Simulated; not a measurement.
**Deforming ThAs**

```yaml
crystal:
  lattice:
    - [0.00000, 2.98600, 2.98600]
    - [2.98600, 0.00000, 2.98600]
    - [2.98600, 2.98600, 0.00000]
  atoms:
    - { symbol: Th, position: [0.00000, 0.00000, 0.00000] }
    - { symbol: As, position: [0.50000, 0.50000, 0.50000] }
```

Atoms are numbered in the order listed.

The cell is COD entry 9008741, as deposited and not checked against the literature; nothing was relaxed.

Spin–orbit coupling is left out, though it moves levels of the heavy atoms by tenths of an eV or more.

Theory: DFT, PBE, PAW with the program's default frozen-core files, scalar-relativistic.

The runs use a Γ-centred 11×11×11 k mesh, Fermi–Dirac smearing of 0.08 eV, cutoff 420 eV, no spin polarisation.

The unchanged cell is at 2.05 GPa.

In a metal, stresses and small energies carry noise from the k mesh.

x, y and z are the Cartesian axes of the cell as listed; fractional coordinates follow a strain, and an engineering shear is twice the off-diagonal strain component.

Q: One change gave: energy change +3.0 meV/atom; stress change (xx, yy, zz, yz, xz, xy) -1.15, -1.15, 2.49, 0.00, 0.00, 0.00 GPa, compression positive. Which change was it?
A. xy engineering shear strain of -3 %
B. z strained by -1 % at fixed volume
C. atom 1 (Th) moved by (0.0849, 0.0849, 0.0000) Å

A: B. For xy engineering shear strain of -3 %: energy change +1.9 meV/atom; stress change (xx, yy, zz, yz, xz, xy) 0.01, 0.01, -0.03, 0.00, 0.00, 0.73 GPa, compression positive. For atom 1 (Th) moved by (0.0849, 0.0849, 0.0000) Å: energy change +28.6 meV/atom; stress change (xx, yy, zz, yz, xz, xy) 0.73, 0.73, -0.03, 0.00, 0.00, -0.25 GPa, compression positive; change of the force on Th1 (-0.674, -0.674, 0.000) eV/Å.

Q: What force constant does this one finite step give for Th1 along its displacement (all its periodic images move with it)?

A: k = −ΔF·u/|u|² = 7.95 eV/Å², so the force pulls the atom back.

Time and hardware: 4 timed runs behind this (inputs of 2 atoms) took 9.1 to 22 s of wall time each, on one thread (processor not recorded). The program was a development build.
